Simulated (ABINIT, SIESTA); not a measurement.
Given: the input of a run of ABINIT 10.8.3 (patched build) on Mg5Se. The cell comes from a database or a generator and needn't be the stable form of this composition.

The input run.abi:

```
# Pseudopotentials
pp_dirpath "./"
pseudos "Se.GGA_PBE-JTH.xml, Mg.GGA_PBE-JTH.xml"

# Structure
structure "poscar:POSCAR"
natom 6
chkprim 0
chksymtnons 0
tolsym 1.0e-6

# Plane-wave basis
ecut 19.0
pawecutdg 38.0
pawxcdev 0

# k points
kptopt 1
ngkpt 8 8 4
nshiftk 1
shiftk 0.0 0.0 0.0

# Exchange and correlation
ixc 11

# Bands and occupations
nband 34
occopt 3
tsmear 0.05 eV

# SCF cycle
nstep 100
tolvrs 1.0e-9

# Output
iomode 3
prtwf 0
prtden 0
prteig 0
prtebands 0
```

POSCAR

```
Mg5Se
1.0
    5.4204680000     -1.7205120000      0.0000000000
    5.4204680000      1.7205120000      0.0000000000
   -2.3904870000      0.0000000000      7.5514290000
Se Mg
1 5
Direct
    0.5832330000      0.5832330000      0.7035260000  Se
    0.2795880000      0.2795880000      0.6729880000  Mg
    0.9501300000      0.9501300000      0.4543990000  Mg
    0.6568750000      0.6568750000      0.2916700000  Mg
    0.3396450000      0.3396450000      0.1046700000  Mg
    0.0238620000      0.0238620000      0.9394140000  Mg
```

Potentials or basis: JTH PAW PBE v2.0.

Command:

```bash
$ mpirun --bind-to none -np 4 abinit run.abi > log 2>&1
```

Task: Translate it to SIESTA 5.4.2. Potentials or basis there: files PseudoDojo sr-pbe-0.4.1-standard, DZP (energy shift 0.003 Ry; two zetas on semicore shells).

Result: As run (cutoffs and basis follow the program's own potentials, and thresholds, step limits or extra output files can differ):

File Mg5Se.fdf:

```
SystemName                      Mg5Se
SystemLabel                     Mg5Se
NumberOfSpecies                 2
NumberOfAtoms                   6
%block ChemicalSpeciesLabel
  1  34 Se
  2  12 Mg
%endblock ChemicalSpeciesLabel

LatticeConstant                 1.0 Ang
%block LatticeVectors
     5.4204680000    -1.7205120000     0.0000000000
     5.4204680000     1.7205120000     0.0000000000
    -2.3904870000     0.0000000000     7.5514290000
%endblock LatticeVectors
AtomicCoordinatesFormat         Fractional
%block AtomicCoordinatesAndAtomicSpecies
     0.5832330000     0.5832330000     0.7035260000  1  Se
     0.2795880000     0.2795880000     0.6729880000  2  Mg
     0.9501300000     0.9501300000     0.4543990000  2  Mg
     0.6568750000     0.6568750000     0.2916700000  2  Mg
     0.3396450000     0.3396450000     0.1046700000  2  Mg
     0.0238620000     0.0238620000     0.9394140000  2  Mg
%endblock AtomicCoordinatesAndAtomicSpecies

%block kgrid.MonkhorstPack
    8   0   0  0.0
    0   8   0  0.0
    0   0   4  0.0
%endblock kgrid.MonkhorstPack
XC.Functional                   GGA
XC.Authors                      PBE
PAO.BasisSize                   DZP
PAO.EnergyShift                 0.003 Ry
Mesh.Cutoff                     800 Ry
OccupationFunction              FD
ElectronicTemperature           0.05 eV
MaxSCFIterations                120
SCF.MustConverge                false
SCF.Mixer.Method                Pulay
SCF.Mixer.Weight                0.25
SCF.Mixer.History               8
SCF.DM.Tolerance                5.0e-05
SCF.H.Tolerance                 1.0e-03 eV
WriteForces                     true
Charge.Mulliken                 end
Charge.Hirshfeld                end
Charge.Voronoi                  end
SaveRho                         true
SaveElectrostaticPotential      true
%block PAO.Basis
  Se 4
  n=4 0 2
    5.139 0.000
  n=4 1 2
    6.735 0.000
  n=3 2 2
    2.657 0.000
  n=4 2 1
    6.735
  Mg 4
  n=2 0 2
    2.604 0.000
  n=3 0 2
    8.245 0.000
  n=2 1 2
    2.943 0.000
  n=3 1 1
    8.245
%endblock PAO.Basis
```

Potentials or basis: PseudoDojo 0.4 standard (PBE files), converted to PSML, two zetas on semicore shells, DZP (energy shift 0.003 Ry; two zetas on semicore shells).

Run with:

```console
$ siesta < Mg5Se.fdf > Mg5Se.out 2>&1
```

Both were run:

|  | ABINIT | SIESTA |
| --- | --- | --- |
| Pressure | -0.3 GPa | 1.5 GPa |

The potentials hold 56 and 66 valence electrons a cell.

Pressure is positive in compression.

Wall time with 6 atoms in the input: PBE single point in ABINIT, 2.2 min on 4 MPI ranks of Arm Neoverse V2. The hosts were shared with other jobs, which can slow a run.
